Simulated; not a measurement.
# Two self-consistent states of TiCdO3

An SCF can end in more than one state. Here TiCdO3, a crystal from a database, its volume scaled a little, is run from each state found earlier: which lies lowest, and what else changes?

Program: an electronic-structure code. Level of theory: DFT, r2SCAN, plane waves, PAW. These are calculated values, not measurements.

## 1. The system as given

It takes space group Pm-3m (No. 221, cubic). Conventional cell: a = 3.769 Å, b = 3.769 Å, c = 3.769 Å, α = 90.00°, β = 90.00°, γ = 90.00°. Around Cd (site symmetry m-3m) lie 6 O at 1.88 Å. Ti (site symmetry m-3m) is surrounded by 12 O at 2.66 Å. O (site symmetry 4/mmm) is surrounded by 2 Cd at 1.88 Å and 4 Ti at 2.66 Å.

In its conventional cell, by symmetry (the run takes the cell typed in the input):

```cif
data_structure
_symmetry_space_group_name_H-M 'Pm-3m'
_symmetry_Int_Tables_number 221
_cell_length_a 3.7689
_cell_length_b 3.7689
_cell_length_c 3.7689
_cell_angle_alpha 90.000
_cell_angle_beta 90.000
_cell_angle_gamma 90.000
_cell_volume 53.53
loop_
_atom_site_label
_atom_site_type_symbol
_atom_site_symmetry_multiplicity
_atom_site_Wyckoff_symbol
_atom_site_fract_x
_atom_site_fract_y
_atom_site_fract_z
_atom_site_occupancy
Cd1 Cd 1 a 0.00000 0.00000 0.00000 1
Ti1 Ti 1 b 0.50000 0.50000 0.50000 1
O1 O 3 d 0.00000 0.00000 0.50000 1
```

The states: A, Ti3 up, Ti4 up (collinear spin); B, Ti3 up, Ti4 down (collinear spin). Each run reads its own saved solution as saved_state.

## 2. Run from state A

The input, input.yaml:

```yaml
crystal:
  lattice:
    - [3.76885986, 3.76885986, 0.0]
    - [3.76885986, -3.76885986, 0.0]
    - [0.0, 0.0, 3.76885986]
  atoms:
    - { symbol: Cd, position: [0.0, 0.0, 0.0] }
    - { symbol: Cd, position: [0.5, 0.5, 0.0] }
    - { symbol: Ti, position: [0.0, 0.5, 0.5] }
    - { symbol: Ti, position: [0.5, 0.0, 0.5] }
    - { symbol: O, position: [0.0, 0.0, 0.5] }
    - { symbol: O, position: [0.5, 0.5, 0.5] }
    - { symbol: O, position: [0.25, 0.25, 0.0] }
    - { symbol: O, position: [0.75, 0.75, 0.0] }
    - { symbol: O, position: [0.25, 0.75, 0.0] }
    - { symbol: O, position: [0.75, 0.25, 0.0] }
kpoints:
  mp_grid: { grid: [4, 4, 6], shift: [0, 0, 0] }
  band_path:
    path:
      - [0.0, 0.0, 0.0]
      - [0.5, -0.5, 0.0]
      - [1.0, 0.0, 0.0]
      - [0.0, 0.0, 0.0]
      - [1.0, 0.0, 0.5]
      - [0.5, -0.5, 0.0]
      - [1.0, 0.0, 0.5]
      - [1.0, 0.0, 0.0]
    npoints: 8
magnetization:
  spin_polarized: true
scf:
  occupations: { method: fermi_dirac }
  lower_state_search: "off"
  max_iter: 200
hamiltonian:
  pseudopotentials: { kind: paw }
  xc: r2scan
basis:
  ecutwfc: 500
  fft_grid_basis: typed
output:
  forces: true
  stress: true
  eigenvalues: true
  bader: true
  populations: true
  elf: true
  write_potential: true
  volumetric_format: npy
  dos:
    e_range: [-12, 8]
    de: 0.05
    projected: { site_lists: { Cd: [Cd], O: [O], Ti: [Ti] } }
checkpoint:
  read: saved_state
```

The log of the run:

```text
Warning: RAYON_NUM_THREADS=2 ignored (pool sized by the plan → 2); use --threads N
band count auto-derived: 62 (N_el = 100.0; filled up to band 50; 60 by the electrons, moments and atoms)
Engine: dft, x86_64-unknown-linux-gnu
Pseudopotentials: kind: paw
Pseudopotential: Cd, paw, valence charge 20, recommended cutoff 500 eV (meta_gga), Cd.paw
Pseudopotential: Ti, paw, valence charge 12, recommended cutoff 500 eV (meta_gga), Ti.paw
Pseudopotential: O, paw, valence charge 6, recommended cutoff 500 eV (meta_gga), O.paw
Functional definition: r2SCAN
  parameter k0 = 0.174
  parameter k1 = 0.065
  parameter a1 = 4.9479
  exchange = r2scan_x(k0 = k0, k1 = k1, a1 = a1)
  correlation = r2scan_c
Crystal: 10 atoms, lattice volume = 107.068 Å³
Basis set: ecut = 500 eV, 2713 PW (Γ), exchange–correlation on 160×160×120 points (64 copies of the dense FFT grid, shifted against one another)
Bands: 62, of which v1, the nominal top of the filled ones, is band 50 counted from 1 (49 counted from 0)
Symmetry: 32 space group operations
Space group: Pm-3m (ITA 221), of the structure as read, at distance tolerance 4.7e-5 Å
k-points: 24 of 96
Non-local potential: Cd, projectors of the file, l = 0: 3, l = 1: 2, l = 2: 2, l = 3: 1
Non-local potential: Ti, projectors of the file, l = 0: 3, l = 1: 2, l = 2: 3, l = 3: 1
Non-local potential: O, projectors of the file, l = 0: 2, l = 1: 2, l = 2: 1
PAW form: soft (Blöchl's): semilocal exchange-correlation on the pseudo side does not see the compensation charge
PAW frozen core: Cd, regenerated for the run's functional (the file was generated under x = pbe(κ = 0.804, μ = 0.2195149727645171), c = pbe(β = 0.06672455060314922))
PAW frozen core: Ti, regenerated for the run's functional (the file was generated under x = pbe(κ = 0.804, μ = 0.2195149727645171), c = pbe(β = 0.06672455060314922))
PAW frozen core: O, regenerated for the run's functional (the file was generated under x = pbe(κ = 0.804, μ = 0.2195149727645171), c = pbe(β = 0.06672455060314922))
PAW one-centre angular grid: Cd, 590 points (default); XC on 160 Gauss nodes
PAW one-centre angular grid: Ti, 590 points (default); XC on 160 Gauss nodes
PAW one-centre angular grid: O, 302 points (default); XC on 160 Gauss nodes
Initial density: read from a saved state, or passed on in memory by an earlier SCF of this step, an earlier step, the calling program or the single point that the run made first
Initial wavefunctions: pseudopotential atomic-orbital guess
Functional: x = r2scan, c = r2scan; τ floored in thin density (d = 2e-4 eV/Å³)
iter 1 solved again at ethr=2.04e-4 eV; its pass at ethr=3.10e-3 eV (dr2=2.04e-1 eV) is discarded
SCF iter   1: F=-24943.220065 eV  HF=-24943.173979 eV  |F-HF|=4.61e-2  |Δ(HF+E_count)|=         —  Δρ=1.06e-2 (↑1.06e-2 ↓5.95e-3)  dr2=2.07e-1  dr2_τ=8.36e-3  dr2_m=2.14e-2  M=2.734 μB ∫|m|=3.088 μB  β_m=0.30  ethr=2.04e-4  ⟨swp⟩=1.0  Hψ=13531  notcnv=0
preconditioner: auto → Kerker (q_TF=auto, 2.697 Å⁻¹)  [metal: Δε(μ)=0.040 eV  Ē_g=10.703 eV  σ=0.100 eV  W_gap=0.10  n_scr=38 (ndim 8)  ℏωp=29.6 eV  f_vac=0.000  D(μ)=6.87/eV (n_scr^D=68)]
spin=Collinear: Kerker preconditioning applied to the charge; magnetization (m = ρ↑ − ρ↓) channel mixes plain (no charge-response kernel on spin).
SCF iter   2: F=-24943.382277 eV  HF=-24943.337351 eV  |F-HF|=4.49e-2  |Δ(HF+E_count)|=   1.63e-1  Δρ=5.05e-3 (↑5.05e-3 ↓3.59e-3)  dr2=1.62e-2  dr2_τ=4.58e-3  dr2_m=3.70e-3  M=2.897 μB ∫|m|=3.238 μB  β_m=0.31  ethr=2.04e-4  ⟨swp⟩=2.0  Hψ=4134  notcnv=0
SCF iter   3: F=-24943.389201 eV  HF=-24943.363065 eV  |F-HF|=2.61e-2  |Δ(HF+E_count)|=   2.57e-2  Δρ=3.44e-3 (↑3.44e-3 ↓2.47e-3)  dr2=6.01e-3  dr2_τ=1.95e-3  dr2_m=1.75e-3  M=2.884 μB ∫|m|=3.223 μB  β_m=0.52  ethr=1.62e-5  ⟨swp⟩=1.9  Hψ=3658  notcnv=0
SCF iter   4: F=-24943.392447 eV  HF=-24943.391517 eV  |F-HF|=9.30e-4  |Δ(HF+E_count)|=   2.85e-2  Δρ=8.47e-4 (↑8.47e-4 ↓5.36e-4)  dr2=7.33e-4  dr2_τ=9.78e-5  dr2_m=1.17e-4  M=2.898 μB ∫|m|=3.241 μB  β_m=0.57  ethr=6.01e-6  ⟨swp⟩=2.0  Hψ=5568  notcnv=0
SCF iter   5: F=-24943.392830 eV  HF=-24943.392842 eV  |F-HF|=1.22e-5  |Δ(HF+E_count)|=   1.32e-3  Δρ=2.79e-4 (↑2.79e-4 ↓1.31e-4)  dr2=1.22e-4  dr2_τ=2.35e-6  dr2_m=1.87e-5  M=2.895 μB ∫|m|=3.244 μB  β_m=0.79  ethr=7.33e-7  ⟨swp⟩=2.3  Hψ=5407  notcnv=0
SCF iter   6: F=-24943.392896 eV  HF=-24943.392906 eV  |F-HF|=9.48e-6  |Δ(HF+E_count)|=   6.39e-5  Δρ=1.68e-4 (↑1.68e-4 ↓5.64e-5)  dr2=2.97e-5  dr2_τ=5.87e-7  dr2_m=7.31e-6  M=2.891 μB ∫|m|=3.246 μB  β_m=0.89  ethr=1.22e-7  ⟨swp⟩=2.0  Hψ=5142  notcnv=0
SCF iter   7: F=-24943.392914 eV  HF=-24943.392914 eV  |F-HF|=4.44e-7  |Δ(HF+E_count)|=   7.99e-6  Δρ=9.59e-5 (↑9.59e-5 ↓2.64e-5)  dr2=6.25e-6  dr2_τ=1.81e-7  dr2_m=2.04e-6  M=2.892 μB ∫|m|=3.248 μB  β_m=0.95  ethr=2.97e-8  ⟨swp⟩=2.0  Hψ=4814  notcnv=0
SCF iter   8: F=-24943.392915 eV  HF=-24943.392918 eV  |F-HF|=3.04e-6  |Δ(HF+E_count)|=   4.36e-6  Δρ=6.35e-5 (↑6.35e-5 ↓2.31e-5)  dr2=6.06e-6  dr2_τ=1.12e-7  dr2_m=8.19e-7  M=2.892 μB ∫|m|=3.249 μB  β_m=0.97  ethr=6.25e-9  ⟨swp⟩=2.0  Hψ=5012  notcnv=0
SCF iter   9: F=-24943.392919 eV  HF=-24943.392920 eV  |F-HF|=5.94e-7  |Δ(HF+E_count)|=   1.56e-6  Δρ=1.98e-5 (↑1.98e-5 ↓1.51e-5)  dr2=1.16e-6  dr2_τ=1.73e-8  dr2_m=5.58e-8  M=2.892 μB ∫|m|=3.248 μB  β_m=0.94  ethr=6.06e-9  ⟨swp⟩=2.0  Hψ=5012  notcnv=0
SCF iter  10: F=-24943.392919 eV  HF=-24943.392920 eV  |F-HF|=3.29e-7  |Δ(HF+E_count)|=   1.54e-7  Δρ=1.30e-5 (↑1.30e-5 ↓6.19e-6)  dr2=4.76e-7  dr2_τ=5.62e-9  dr2_m=2.93e-8  M=2.892 μB ∫|m|=3.248 μB  β_m=0.97  ethr=1.16e-9  ⟨swp⟩=2.0  Hψ=4878  notcnv=0
SCF iter  11: F=-24943.392919 eV  HF=-24943.392920 eV  |F-HF|=1.09e-7  |Δ(HF+E_count)|=   3.61e-8  Δρ=8.10e-6 (↑8.10e-6 ↓3.48e-6)  dr2=1.46e-7  dr2_τ=2.98e-9  dr2_m=1.24e-8  M=2.892 μB ∫|m|=3.248 μB  β_m=0.98  ethr=4.76e-10  ⟨swp⟩=1.6  Hψ=3428  notcnv=0
SCF iter  12: F=-24943.392920 eV  HF=-24943.392920 eV  |F-HF|=5.64e-8  |Δ(HF+E_count)|=   7.68e-9  Δρ=5.33e-6 (↑5.33e-6 ↓2.37e-6)  dr2=6.75e-8  dr2_τ=4.35e-10  dr2_m=4.98e-9  M=2.892 μB ∫|m|=3.248 μB  ethr=1.00e-10  ⟨swp⟩=6.4  Hψ=13702  notcnv=0
SCF 1 converged in 12 iterations: F = -24943.392920 eV  dr2 = 6.75e-8
NSCF: frozen V_eff on 57 k-points
SCF converged after 12 iterations
Magnetization: 2.8919 μB (51.4459 up, 48.5541 down)
Absolute magnetization: 3.2467 μB (∫|ρ↑−ρ↓|, with the PAW one-centre terms)
Spin contamination: 0.1598 ħ² per cell (⟨S²⟩ above its minimum at these occupations)
Per-site moments (μB) at R_I (Å): [(-0.003876073111464017, 0.7773273461249999), (-0.0038760731114641372, 0.7773273461250001), (1.3443212852370656, 1.09930687529346), (1.3443212852370656, 1.09930687529346), (-0.023783180736882546, 0.7773273461250001), (-0.023783180736882546, 0.7773273461250001), (-0.026293120855156126, 0.7773273461250001), (-0.026293120855156078, 0.7773273461249999), (-0.026293120855156102, 0.777327346125), (-0.026293120855156102, 0.777327346125)]
Free energy (F): -24943.392920 eV
Harris-Foulkes:  -24943.392920 eV  (|F-HF|=5.64e-8)
Internal energy: -24943.177351 eV  (E = F + TS)
E sigma→0 (E₀):  -24943.285135 eV
Entropy (-TS):   -0.215568 eV (-21.557 meV/atom)
Fermi energy:    13.511997 eV
--- Per-component energies (eV) ---
  E_band       = -1073.560531
  E_kinetic    = 2629.759715
  E_local      = -9830.751653  (includes V_loc(G=0)·N_el)
  E_nonlocal   = 385.154677
  E_hartree    = 4372.701470
  E_xc         = -970.236645
  E_vxc        = -1400.664631  (∫ρ·V_xc dr)
  E_paw        = -11283.213315  (= ΣΔE_a)
  E_vpaw       = -1695.719366  (= ΣTr[D̂ρ^β])
  E_aug_tail   = 0.005973  (compensation charges beyond the density's cutoff)
  E_vtau       = 93.241962  (kinetic-family band-sum trace: ∫τ·v_τ [+ j·A + Jᵃ·Aᵃ] dr)
  E_ewald      = -10244.769473
  E_core_change = -1.828101  (= ΣΔE_core)
  E_smearing   = -0.215568  (= −TS)
  E_closure    = -0.000000  (closes the sum)
  Σ components = -24943.392920   (vs F -24943.392920, Δ=0.00e0)
--- Forces (eV/Å), atoms counted from 1 ---
  atom   1  Cd     0.00000000     0.00000000    -0.00000000
  atom   2  Cd     0.00000000     0.00000000     0.00000000
  atom   3  Ti     0.00000000     0.00000000    -0.00000000
  atom   4  Ti     0.00000000    -0.00000000    -0.00000000
  atom   5  O      0.00000000     0.00000000     0.00000000
  atom   6  O      0.00000000     0.00000000     0.00000000
  atom   7  O      0.00000000     0.00000000     0.00000000
  atom   8  O      0.00000000     0.00000000     0.00000000
  atom   9  O      0.00000000     0.00000000     0.00000000
  atom  10  O      0.00000000     0.00000000     0.00000000
  max |Σ_I F_I| component: 7.76e-28 eV/Å
--- Stress (GPa, compression-positive) ---
       43.600259      -0.000000       0.000000
        0.000000      43.600259       0.000000
        0.000000       0.000000      41.489336
  P = ⅓ Tr σ = 42.8966 GPa (428.966 kbar)
--- Band table (eV; the first three rows and the last of 48) ---
  k-point 0 ↑: bands = ["-91.6309", "-91.6308", "-51.8535", "-51.8530", "-51.8184", "-51.8184", "-51.8166", "-51.8166", "-47.3657", "-47.3634", "-22.5926", "-22.5926", "-22.5729", "-22.5712", "-22.5712", "-22.5686", "-7.9799", "-7.1033", "-6.6963", "-6.6480", "-6.1777", "-6.1777", "1.9905", "3.0038", "3.2282", "4.1307", "4.1307", "4.7974", "4.7974", "4.8203", "7.1177", "7.1481", "7.1481", "7.1665", "7.2041", "8.4262", "9.2113", "9.2113", "9.2552", "10.1147", "10.3785", "10.3785", "10.4093", "10.5367", "10.5367", "10.7691", "10.7924", "10.7924", "11.3915", "12.3509", "12.3621", "13.4014", "13.7538", "14.3089", "14.3089", "14.3178", "14.4635", "15.3403", "15.3403", "15.8159", "15.8591", "20.7229"]
  k-point 1 ↑: bands = ["-91.6309", "-91.6308", "-51.8540", "-51.8535", "-51.8183", "-51.8183", "-51.8166", "-51.8166", "-47.3654", "-47.3631", "-22.5917", "-22.5917", "-22.5794", "-22.5742", "-22.5707", "-22.5707", "-7.8430", "-6.9120", "-6.6370", "-6.6341", "-6.1734", "-6.1734", "1.9927", "2.8791", "3.2691", "3.9102", "3.9102", "4.6061", "4.6061", "4.8258", "4.9318", "6.4458", "7.2092", "7.2946", "7.2946", "8.5152", "9.3913", "9.4766", "9.4766", "9.9391", "10.4002", "10.4002", "10.7164", "10.7164", "10.7886", "10.7886", "11.0903", "11.4743", "12.3531", "12.5348", "12.8411", "13.3814", "13.6420", "14.3107", "14.4284", "14.5617", "14.5617", "15.0825", "15.0825", "15.8186", "16.5560", "19.8909"]
  k-point 2 ↑: bands = ["-91.6309", "-91.6308", "-51.8550", "-51.8545", "-51.8182", "-51.8182", "-51.8165", "-51.8165", "-47.3648", "-47.3625", "-22.5923", "-22.5899", "-22.5899", "-22.5852", "-22.5697", "-22.5697", "-7.5690", "-6.6148", "-6.4809", "-6.4710", "-6.1645", "-6.1645", "1.9971", "2.3795", "3.0769", "3.3503", "3.5324", "3.5324", "4.2929", "4.2929", "4.8368", "4.8502", "7.2216", "7.4871", "7.4871", "8.4377", "9.3040", "9.7040", "9.7820", "9.7820", "10.4254", "10.4254", "10.8667", "10.8667", "11.3221", "11.3221", "11.6703", "12.0884", "12.8712", "13.3096", "13.3886", "13.5085", "14.2121", "14.2965", "14.5415", "14.5415", "14.8646", "15.0545", "15.0545", "15.8241", "18.1132", "18.6766"]
  k-point 23 ↓: bands = ["-91.6363", "-91.6363", "-51.8591", "-51.8591", "-51.8244", "-51.8244", "-51.8221", "-51.8221", "-45.7337", "-45.7337", "-20.9140", "-20.9140", "-20.9046", "-20.9046", "-20.8767", "-20.8767", "-7.0839", "-7.0839", "-6.2981", "-6.2981", "-6.2312", "-6.2312", "1.9482", "1.9482", "2.9832", "2.9832", "3.2172", "3.2172", "4.1171", "4.1171", "4.1447", "4.1447", "8.4773", "8.4773", "9.2382", "9.2382", "9.2427", "9.2427", "9.4351", "9.4351", "10.1112", "10.1112", "10.5269", "10.5269", "10.5753", "10.5753", "11.5318", "11.5318", "15.2589", "15.2589", "15.7555", "15.7555", "16.0607", "16.0607", "16.0705", "16.0705", "16.2291", "16.2291", "16.6492", "16.6492", "21.5708", "21.5708"]
--- Löwdin populations: 10 sites ---
  site symbol       q [e]    m [muB]
     0     Cd     18.0428    -0.0030
     1     Cd     18.0428    -0.0030
     2     Ti     10.6841     1.5311
     3     Ti     10.6841     1.5311
     4      O      6.9929    -0.0285
     5      O      6.9929    -0.0285
     6      O      7.0032    -0.0315
     7      O      7.0032    -0.0315
     8      O      7.0032    -0.0315
     9      O      7.0032    -0.0315
  spilling = 0.005477 (of n_electrons = 100.000000)
--- Bader charges: 10 sites ---
  site symbol  charge [e]  shift [e]    m [muB]
     0     Cd      1.6920     0.0173    -0.0035
     1     Cd      1.6920     0.0173    -0.0035
     2     Ti      1.8272     0.0021     1.4473
     3     Ti      1.8273     0.0021     1.4473
     4      O     -1.1650     0.0065     0.0025
     5      O     -1.1650     0.0065     0.0025
     6      O     -1.1772     0.0065    -0.0002
     7      O     -1.1772     0.0065    -0.0002
     8      O     -1.1772     0.0065    -0.0002
     9      O     -1.1772     0.0065    -0.0002
  estimated error of the sums over rays = 2.9e-4 e
```

Wall time 68 s (2 threads of an x86-64 CPU, shared host); peak memory 1 GiB.

## 3. What state A looks like

States per cell by energy window, from dos.tsv and pdos.tsv (tetrahedra; eV from the Fermi level):

| from | to | total | up | down | Cd d | O p | Ti d |
| --- | --- | --- | --- | --- | --- | --- | --- |
| -8.0 | -7.0 | 1.28 | 0.64 | 0.64 | 0.40 | 0.71 | 0.01 |
| -7.0 | -6.0 | 2.49 | 1.24 | 1.25 | 0.26 | 1.95 | 0.06 |
| -6.0 | -5.0 | 1.39 | 0.71 | 0.68 | 0.15 | 1.08 | 0.04 |
| -5.0 | -4.0 | 6.92 | 3.98 | 2.95 | 0.89 | 4.97 | 0.40 |
| -4.0 | -3.0 | 9.43 | 4.23 | 5.19 | 1.21 | 7.09 | 0.68 |
| -3.0 | -2.0 | 8.41 | 4.16 | 4.25 | 0.51 | 7.21 | 0.55 |
| -2.0 | -1.0 | 2.18 | 1.12 | 1.07 | 0.34 | 1.63 | 0.12 |
| -1.0 | 0.0 | 4.41 | 3.65 | 0.75 | 0.42 | 1.28 | 2.54 |
| 0.0 | 1.0 | 2.98 | 2.36 | 0.61 | 0.32 | 0.99 | 1.56 |
| 1.0 | 2.0 | 9.60 | 6.04 | 3.58 | 0.44 | 1.74 | 7.23 |
| 2.0 | 3.0 | 7.17 | 0.12 | 7.05 | 0.08 | 0.77 | 6.22 |
| 3.0 | 4.0 | 0.36 | 0.11 | 0.25 | 0.00 | 0.03 | 0.21 |

Gathered by element (positive charge: electrons given up): Löwdin charges also hold the electrons that the projection spills.

| element | atoms | Bader charge (e) | Bader volume (Å³) | Löwdin charge (e) | Bader moment, size (μB) |
| --- | --- | --- | --- | --- | --- |
| Cd | 2 | +1.69 | 8.5 | +1.96 | 0.00 |
| Ti | 2 | +1.83 | 11.5 | +1.32 | 1.45 |
| O | 6 | -1.18 to -1.16 | 11.1 to 11.2 | -1.00 to -0.99 | 0.00 |

The Löwdin projection spills 0.5 % of the electrons and depends on the orbitals chosen; where it disagrees with Bader's partition, neither is an observable.

The main site moments: Ti3 up, Ti4 up.

[end of part 1 of 2]
